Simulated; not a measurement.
**Is this Cr3C2 structure stable?**

It was relaxed at this level from a Materials Project cell.

These are results of DFT PBE, scalar-relativistic, plane waves, PAW, not measurements. Settings of the last relaxation (10-atom cell): 420 eV, 14×14×6 k points, Gaussian smearing of 0.10 eV, no spin polarisation.

```cif
data_structure
_symmetry_space_group_name_H-M 'Cmcm'
_symmetry_Int_Tables_number 63
_cell_length_a 2.8154
_cell_length_b 9.2049
_cell_length_c 6.9003
_cell_angle_alpha 90.000
_cell_angle_beta 90.000
_cell_angle_gamma 90.000
_cell_volume 178.82
loop_
_atom_site_label
_atom_site_type_symbol
_atom_site_symmetry_multiplicity
_atom_site_Wyckoff_symbol
_atom_site_fract_x
_atom_site_fract_y
_atom_site_fract_z
_atom_site_occupancy
Cr1 Cr 4 c 0.00000 0.40042 0.75000 1
Cr2 Cr 8 f 0.00000 0.14276 0.92979 1
C1 C 4 c 0.50000 0.25406 0.75000 1
C2 C 4 b 0.50000 0.00000 0.00000 1
```

Energies over the elements count from the elements' standard structures at the same level, with no fitted energy shifts.

**Question.** These tests were run: energy against the elements; random kick, then relaxation without symmetry; phonons at Γ. What do they show?

**Answer.**

| test | result |
| --- | --- |
| energy against the elements | −0.09 eV/atom |
| random kick, then relaxation without symmetry | returns |
| phonons at Γ | lowest optical mode 155 cm⁻¹ |

It fails none of these tests. Competing phases weren't compared here. Phonons away from Γ weren't computed.

The reference form of C is held partly by dispersion forces, which this level lacks. Trial moments died out on the coarse mesh, so the last step has no spin; another magnetic start might hold. The kick test ran on a coarse mesh. The run for the phonons used a 14×14×6 k mesh and Fermi–Dirac smearing of 0.15 eV.

Wall time of the runs, where recorded: PBE single point (10 atoms), 52 s; PBE cell relaxation (2 runs, 10 atoms), 2 to 2.4 min each; PBE phonon run, 17 min. They ran on 4 threads of Intel Xeon Platinum 8259CL (Skylake/Cascade Lake). Launch command: `dft run input.yaml --threads 4 --pin off --max-ram 8192MiB --backend cpu --events-out ev --progress --plain --runs-dir out`. The times give a sense of scale, and aren't a controlled comparison. The hosts were shared, and the program was a development build.
